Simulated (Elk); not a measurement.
Turning relativity up and down in ScPt

```
CELL_PARAMETERS angstrom
3.27000 0.00000 0.00000
0.00000 3.27000 0.00000
0.00000 0.00000 3.27000
ATOMIC_POSITIONS crystal
Sc 0.50000 0.50000 0.50000
Pt 0.00000 0.00000 0.00000
```

The cell is entry 1537628 of the Crystallography Open Database, unrelaxed.

All numbers are LDA results (scalar-relativistic) from Elk 11.2.3 (with local patches), with a Γ-centred 10×10×10 k mesh, Fermi–Dirac smearing of 0.054 eV, R·Kmax = 7.5, lmax = 8, sphere radii Sc 2.34, Pt 2.73 bohr, no spin polarisation. Methods: all-electron APW+lo with Dirac cores.

Spin–orbit coupling is left out of the bands (the Dirac cores keep it), which matters for the heavy atoms. Elk's basis wasn't converged run by run.

The speed of light is multiplied by the factor in the first column at a fixed cell: 100 is the non-relativistic limit, and factors under 1 make relativity stronger than in nature. Core levels are depths below the Fermi level (valence top where gapped); d and s states are counted within 12 eV under the Fermi level.

| c/c0 | N(EF), interpolated DOS (states/eV/atom) | Pt 5s (eV) | Pt 4p splitting (eV) | centre of filled d (eV) | filled s in the sphere (e) | sphere electrons − Z, Pt |
| --- | --- | --- | --- | --- | --- | --- |
| 0.85 | 0.66 | 111.1 | 141.23 | -3.27 | 0.95 | -0.641 |
| 1 | 0.71 | ? | 90.68 | ? | 0.81 | -0.659 |
| 3 | 0.85 | 78.5 | 7.99 | -4.16 | 0.59 | -0.670 |
| 100 | 0.88 | ? | 0.01 | -4.25 | 0.57 | -0.670 |

(1) Give the missing entry: row "100", column "Pt 5s (eV)".

(2) Fill in "Pt 5s (eV)" for the row "1".

(3) Give the missing entry: row "1", column "centre of filled d (eV)".

(4) One more run gave N(EF), interpolated DOS (states/eV/atom) = 0.68, Pt 5s (eV) = 106.0, Pt 4p splitting (eV) = 120.12, centre of filled d (eV) = -3.38, filled s in the sphere (e) = 0.89, sphere electrons − Z, Pt = -0.650. By which factor was the speed of light scaled?

(5) How does the Pt 4p splitting scale with c?

Answers

(1) 76.5.

(2) 98.8.

(3) -3.54.

(4) 0.9. The s level of the table deepens steadily as c falls, which places it among the rows.

(5) From c/c0 = 0.85 to 3 it falls from 141.23 to 7.99 eV, a power of c^-2.28. First-order theory gives c^−2; the excess comes from higher orders in (Z/c)², which pull the p1/2 state in.

Cost: 5 timed runs behind this (inputs of 2 atoms) took 30 to 31 s of wall time each (median 31 s), on one thread of Arm Neoverse V1. Launch command: `OMP_NUM_THREADS=1 elk`. The hosts were shared with other jobs.
